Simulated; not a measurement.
## Relaxation of BeNi

Level of theory: DFT PBEsol, scalar-relativistic, plane waves, PAW. Settings: 420 eV cutoff, 16×16×16 k-mesh, Gaussian smearing of 0.10 eV, no spin polarisation.

What was changed: uniaxial strain along a, with b, c and atoms relaxed: +2.0 %.

Input:

```yaml
crystal:
  lattice:
    - [2.6348796976, 0.0, 0.0]
    - [0.0, 2.5702993128, 0.0]
    - [0.0, 0.0, 2.5702993128]
  atoms:
    - { symbol: Be, position: [0.0, 0.0, 0.0] }
    - { symbol: Ni, position: [0.5, 0.5, 0.5] }
basis:
  ecutwfc: 420
kpoints:
  mp_grid: { grid: [16, 16, 16] }
hamiltonian:
  xc: pbesol
scf:
  occupations: { method: gaussian, width: 0.1 }
output:
  forces: true
  stress: true
  eigenvalues: true
relax:
  adjacent_minimum: "off"
  f_tol: 0.008
  max_steps: 40
  cell: { stress_tol: 0.05, fix: [a, angles] }
```

F is the free energy. Steps run on the plane waves of an earlier cell, but the last one, and at times one on the way, on a freshly chosen basis, so a repeated geometry can differ a little in energy. The held parts of the cell keep their stress, so P needn't end at zero.

Steps:

```csv
step,F − F(1) (eV),largest force component (eV/Å),V (Å³/atom),P (GPa)
1,0.0000,0.000,8.704,-1.83
2,-0.0005,0.000,8.674,-1.17
3,-0.0008,0.000,8.632,-0.20
4,-0.0007,0.000,8.632,-0.20
```

Relaxed structure:

```yaml
crystal:
  lattice:
    - [2.63488, 0.00000, 0.00000]
    - [0.00000, 2.55965, 0.00000]
    - [0.00000, 0.00000, 2.55965]
  atoms:
    - { symbol: Be, position: [0.00000, 0.00000, 0.00000] }
    - { symbol: Ni, position: [0.50000, 0.50000, 0.50000] }
```

It takes space group P4/mmm (No. 123, tetragonal). The conventional cell has a = 2.560 Å, b = 2.560 Å, c = 2.635 Å, α = 90.00°, β = 90.00°, γ = 90.00°. Be (site symmetry 4/mmm) has 8 Ni at 2.24 Å and 6 Be at 2.56 to 2.63 Å as nearest neighbours. Ni (site symmetry 4/mmm) has 8 Be at 2.24 Å and 6 Ni at 2.56 to 2.63 Å as nearest neighbours.

The run converged. The run took of the order of 24 core-seconds.